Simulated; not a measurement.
Relaxed bulk B$_{2}$W, space group P6/mmm (No. 191):

```
B W
1.0
     3.01981    0.00000    0.00000
    -1.50991    2.61523    0.00000
     0.00000    0.00000    3.36596
B W
2 1
Direct
  0.33333 0.66667 0.50000
  0.66667 0.33333 0.50000
  0.00000 0.00000 0.00000
```

Miller indices refer to the conventional cell of P6/mmm (No. 191), a = 3.020 Å, b = 3.020 Å, c = 3.366 Å, α = 90.00°, β = 90.00°, γ = 120.00°.

The (100) slab of 12 planes, 9.6 Å thick with 15 Å of vacuum as cut; outer planes B (top) and B (bottom).

Level of theory: DFT PBE, scalar-relativistic, plane waves, PAW. Settings: cutoff 420 eV, Γ-centred mesh 11×10×1 on the computed 12-atom cell, Gaussian smearing of 0.10 eV; no spin polarisation. The cell repeats along c with a dipole correction in the vacuum.

The work function is left out: read from the slab's Fermi level and from the bulk's it differs by over 0.3 eV, so the slab is too thin for it. The slab's inner planes relax by over 3 % too, so it holds no bulk-like region.

With the atoms at the bulk's places:

For the slab as cut, the surface energy (mean of both faces) is 3.06 J/m².

Q: What changes when all atoms relax?

A: The energy falls by 0.038 J/m² a face, and the largest move is 0.05 Å.

- Surface energy (mean of both faces): 3.02 J/m²

```
plane (bottom to top)  atoms  spacing to next, bulk (Å)  relaxed (Å)  change (%)
                    1      B                      0.872        0.800        -8.3
                    2      W                      0.872        0.917        +5.2
                    3      B                      0.872        0.861        -1.2
                    4      B                      0.872        0.824        -5.5
                    5      W                      0.872        0.913        +4.7
                    6      B                      0.872        0.865        -0.8
                    7      B                      0.872        0.913        +4.7
                    8      W                      0.872        0.824        -5.5
                    9      B                      0.872        0.861        -1.2
                   10      B                      0.872        0.917        +5.2
                   11      W                      0.872        0.800        -8.3
                   12      B
```

With no bulk-like middle, the error of these values can't be bounded. Other terminations of this plane can be more stable.

Spin-orbit coupling is left out, which matters for the bands of heavy elements.

γ = (E_slab − N·E_bulk)/2A = 3.832 eV / (2 × 10.16 Å²) = 188.5 meV/Å² = 3.02 J/m², with N = 12 atoms. The top two spacings change in opposite senses (-8.3 and +5.2 %).

Wall-clock times, where recorded: PBE cell relaxation (3 atoms), 14 s; PBE single point (2 runs, 3 to 12 atoms), 6.5 to 24 s each; PBE relaxation (12 atoms), 2.2 min. They ran on 2 threads of Arm Neoverse V1. Launch command: `dft run input.yaml --threads 2 --pin off --max-ram 5632MiB --backend cpu --events-out ev --progress --plain --runs-dir out`. This isn't a like-for-like benchmark. The hosts were shared with other jobs. The program was a development build.
